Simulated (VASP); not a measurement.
Set up this calculation in VASP 6.6.1, as the native input.

```
Task                   : single point
Functional             : r2SCAN
Potentials or basis    : VASP PAW PBE potentials, release 64 (Ag, Au)
Cutoff                 : 520 eV
k mesh                 : 9 × 9 × 9
Occupations            : gaussian, width 0.02 eV
Spin                   : no spin polarisation
Dipole correction      : no
Further INCAR settings : ALGO = Normal; EDIFF = 1e-06; NBANDS = 18
```

AgAu:

```
CELL_PARAMETERS angstrom
1.45759 0.84154 4.73064
-1.45759 0.84154 4.73064
0.00000 -1.68308 4.73064
ATOMIC_POSITIONS crystal
Ag 0.00000 0.00000 0.00000
Au 0.50000 0.50000 0.50000
```

The cell comes from a database or a generator and needn't be the stable form of this composition.

The input as run:

POSCAR

```
AgAu
1.0
    1.4575880000      0.8415390000      4.7306410000
   -1.4575880000      0.8415390000      4.7306410000
    0.0000000000     -1.6830770000      4.7306410000
Ag Au
1 1
Direct
    0.0000000000      0.0000000000      0.0000000000
    0.5000000000      0.5000000000      0.5000000000
```

INCAR.step1

```
ALGO = Normal
EDIFF = 1E-4
ENCUT = 520
GGA = PE
ISMEAR = 0
LASPH = T
LCHARG = F
LREAL = F
LWAVE = T
NBANDS = 18
NELM = 100
PREC = Accurate
SIGMA = 0.02
```

INCAR.step2

```
ALGO = Normal
EDIFF = 1E-6
ENCUT = 520
ISIF = 2
ISMEAR = 0
ISTART = 1
LASPH = T
LCHARG = F
LMIXTAU = T
LREAL = F
LWAVE = F
METAGGA = R2SCAN
NBANDS = 18
NELM = 100
PREC = Accurate
SIGMA = 0.02
```

KPOINTS

```
k-points
0
Gamma
  9 9 9
```

Potentials or basis: VASP PAW PBE potentials, release 64 (Ag, Au).

Launch:

```sh
$ cat potpaw_PBE.64/Ag/POTCAR potpaw_PBE.64/Au/POTCAR > POTCAR
$ cp INCAR.step1 INCAR
$ mpirun -np 1 vasp_std > vasp.out
$ cp INCAR.step2 INCAR
$ mpirun -np 1 vasp_std > vasp.out
```

It gave:

The pressure is 0.0 GPa and the band gap on the k mesh is none (metal or under the smearing width).

Caveat: the PAW data sets were made with another functional, which shifts forces and pressure a little.

Run time: 2.6 min on 1 thread of Intel(R) Xeon(R) 6975P-C (Granite Rapids) (shared host), peak memory 0.3 GiB.
